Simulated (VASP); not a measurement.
LaBi:

```xyz
2
Lattice="0.0000 3.2825 3.2825 3.2825 0.0000 3.2825 3.2825 3.2825 0.0000" Properties=species:S:1:pos:R:3 pbc="T T T"
La    0.0000    0.0000    0.0000
Bi    3.2825    3.2825    3.2825
```

* Program: VASP 6.6.1
* Task: relaxation of cell and atoms
* Functional: LDA
* Potentials or basis: VASP PAW LDA potentials, release 64 (La, Bi_d)
* Cutoff: 600 eV
* k mesh: 10 × 10 × 10
* Occupations: methfessel-paxton, width 0.1 eV
* Spin: no spin polarisation

At the start: pressure -1.5 GPa; volume 35.37 Å³/atom.

Task: How do energy, volume and symmetry change on relaxing?

Result: Over 3 steps the energy falls by 4.6 meV/atom and the volume is 34.40 Å³/atom (-2.7 %); space group Fm-3m (No. 225, to 0.05 Å).

The path:
```csv
step,energy change (eV),largest force (eV/Å),pressure (GPa),volume (Å³)
1,0.0000,0.0000,-1.50,70.74
2,-0.0042,0.0000,1.20,67.41
3,-0.0093,0.0000,-0.03,68.79
```

Final structure:
```
CELL_PARAMETERS angstrom
0.00000 3.25215 3.25215
3.25215 0.00000 3.25215
3.25215 3.25215 0.00000
ATOMIC_POSITIONS crystal
La 0.00000 0.00000 0.00000
Bi 0.50000 0.50000 0.50000
```

Timing: the LDA cell relaxation behind this (2 atoms in its input) took 2.2 min of wall time on one MPI rank of Intel Xeon Platinum 8559C (Emerald Rapids). Launch command: `mpirun -np 1 vasp_std > vasp.out`. The host was shared, so the time is rough.
